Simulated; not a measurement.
CaSi2:

```xyz
6
Lattice="1.9348 1.1171 10.1159 -1.9348 1.1171 10.1159 0.0000 -2.2341 10.1159" Properties=species:S:1:pos:R:3 pbc="T T T"
Ca    0.0000    0.0000    2.4254
Ca    0.0000    0.0000   27.9224
Si    0.0000    0.0000   24.8149
Si    0.0000    0.0000    5.5329
Si    0.0000    0.0000   10.5165
Si    0.0000    0.0000   19.8313
```

The cell is a database's computed one.

| Quantity | Value |
| --- | --- |
| Program | unnamed code |
| Task | single point |
| Functional | PBE |
| Potentials or basis | built-in PAW |
| Cutoff | 420 eV (not typed: the program's choice for these potentials) |
| k mesh | 8 × 8 × 8 |
| Occupations | fermi-dirac, width 0.05 eV |
| Spin | no spin polarisation |

On this cell: pressure 0.4 GPa; largest force 0.102 eV/Å; band gap on the k mesh none (metal or under the smearing width).

The same run follows on a disturbed copy (atoms moved at random, drawn with an rms of 0.05 Å):

```
Ca Si
1.0
     1.93480    1.11706   10.11593
    -1.93480    1.11706   10.11593
     0.00000   -2.23412   10.11593
Ca Si
2 4
Direct
  0.07976 0.05686 0.10514
  0.92272 0.91382 0.92754
  0.81466 0.81987 0.82005
  0.19195 0.18756 0.16991
  0.35143 0.34684 0.33520
  0.66231 0.64810 0.65298
```

What changes?

The energy (extrapolated to zero smearing) moves by +9.8 meV/atom; pressure 0.5 GPa; largest force 0.676 eV/Å; band gap on the k mesh none (metal or under the smearing width).

Forces on the atoms (eV/Å):
```
Ca  -0.108  0.229 -0.149
Ca   0.005  0.105 -0.087
Si   0.218  0.304 -0.022
Si  -0.153 -0.457  0.054
Si   0.244 -0.418  0.472
Si  -0.205  0.237 -0.268
```

Stress tensor (GPa, compression positive):
```
 0.98  0.29 -0.08
 0.29  0.90 -0.55
-0.08 -0.55 -0.26
```

Of two timed runs behind this (PBE single point; inputs of 6 atoms), the shorter took 4.7 s of wall time and the longer 31 s, on 2 threads of Arm Neoverse V2. Launch command: `dft run input.yaml --threads 2 --pin off --max-ram 5120MiB --backend cpu --events-out ev --progress --plain --runs-dir out`. The hosts were shared, and the program was a development build.
